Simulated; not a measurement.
A series in volume per atom on Cu3Au

All results are calculated. Plane-wave density functional theory, PAW datasets, Gaussian smearing 0.05 eV: one cell in which all forces lie under 0.002 eV/angstrom; stress (xx yy zz yz xz xy) and pressure positive in compression; site moments are of spin alone; formation energy from the elements run alike, uncorrected.

Cell of the first row (space group Pm-3m, No. 221):
```
CELL_PARAMETERS angstrom
3.70860 0.00000 0.00000
0.00000 3.70860 0.00000
0.00000 0.00000 3.70860
ATOMIC_POSITIONS crystal
Cu 0.00000 0.50000 0.50000
Cu 0.50000 0.00000 0.50000
Cu 0.50000 0.50000 0.00000
Au 0.00000 0.00000 0.00000
```

Settings of every row: paw set soft_2; functional PBE; spin treatment none; moment partition spheres; spin axis none; wave cutoff 420 eV; k mesh 10x10x10; SCF start atoms; lower state search light; symmetry use detected.

Atom first moment, atom hubbard u: 0 on all atoms.

Limits: formation energy without spin-orbit coupling on heavy elements.

```csv
row,volume per atom (Å³),energy above relaxed cell (meV per atom),pressure (GPa),formation energy (eV per atom)
1,12.752,?,?,?
2,12.954,10.49,6.45,-0.0271
3,13.209,2.88,3.23,-0.0347
4,13.224,2.59,3.06,-0.035
5,13.494,0,0.10,-0.0376
6,13.764,2.04,-2.51,-0.0355
7,14.034,8.2,-4.83,-0.0294
8,14.438,24.2,-7.82,-0.0134
9,14.843,47.16,-10.31,0.0096
```

Question: what energy above relaxed cell and pressure should row 1 give?

Worked fit of energy above relaxed cell. Take u = (V_r/V)^(2/3) − 1 with V_r = 13.629 Å³ an atom, which is twice the finite (Eulerian) strain; such expansions in the strain, on which the Birch-Murnaghan equation of state is built, carry the rest volume and the bulk modulus. The shown rows have u = 0.03444, 0.02109, 0.02031, 0.00666, -0.00655, -0.01933, -0.03771, -0.0553. Least squares give energy above relaxed cell = 0.455 − 156.49 × u + 12782.8 × u² + 6163 × u³ meV per atom; a parabola predicts inner rows, each left out in turn, worse (root mean square 0.13 against 0.02 meV per atom). The rows lie off it by 0.01, -0.02, -0.01, 0.02, 0.01, -0.01, 0.00, 0.00. Its lowest point lies at u = 0.0061, or V = 13.51 Å³ an atom, and the curvature there gives the bulk modulus at fixed shape and fractions, B = (4/9)(1 + u)² E″(u)/V = 138 GPa. The withheld row has u = 0.04534, so the fit gives 0.455 − 156.49 × (0.04534) + 12782.8 × (0.04534)² + 6163 × (0.04534)³ = 20.21 meV per atom.

The calculation gave 20.36 meV per atom. The fit lies 0.15 meV per atom (0.32 % of the column's range) below it; its largest miss of a shown row is 0.02 meV per atom. This row lies beyond the range of the fit.

Worked fit of pressure. Take u = (V_r/V)^(2/3) − 1 with V_r = 13.629 Å³ an atom, which is twice the finite (Eulerian) strain; such expansions in the strain, on which the Birch-Murnaghan equation of state is built, carry the rest volume and the bulk modulus. The shown rows have u = 0.03444, 0.02109, 0.02031, 0.00666, -0.00655, -0.01933, -0.03771, -0.0553. Least squares give pressure = −1.254 + 198 × u + 692.5 × u² + 1355 × u³ GPa; a parabola predicts inner rows, each left out in turn, worse (root mean square 0.03 against 0.015 GPa). The rows lie off it by 0.01, -0.01, 0.00, 0.00, 0.01, 0.00, -0.01, 0.00. The pressure vanishes at u = 0.0062, or V = 13.5 Å³ an atom, and there the bulk modulus at fixed shape and fractions is B = −V dP/dV = (2/3)(1 + u) dP/du = 139 GPa. The withheld row has u = 0.04534, so the fit gives −1.254 + 198 × (0.04534) + 692.5 × (0.04534)² + 1355 × (0.04534)³ = 9.27 GPa.

The calculation gave 9.30 GPa. The fit lies 0.03 GPa (0.15 % of the column's range) below it; its largest miss of a shown row is 0.01 GPa. This row lies beyond the range of the fit.

The other values of row 1: formation energy -0.0172 eV per atom.

Time and hardware: 9 timed runs behind this (PBE single point; inputs of 4 atoms) needed 0.93 to 1.3 s of wall time each (median 0.97 s), on 4 threads of Intel Xeon 6975P-C (Granite Rapids). Launch command: `dft run input.yaml --threads 4 --pin off --max-ram 7168MiB --backend cpu --events-out ev --progress --plain --runs-dir out`. The hosts were shared with other jobs. The program was a development build.
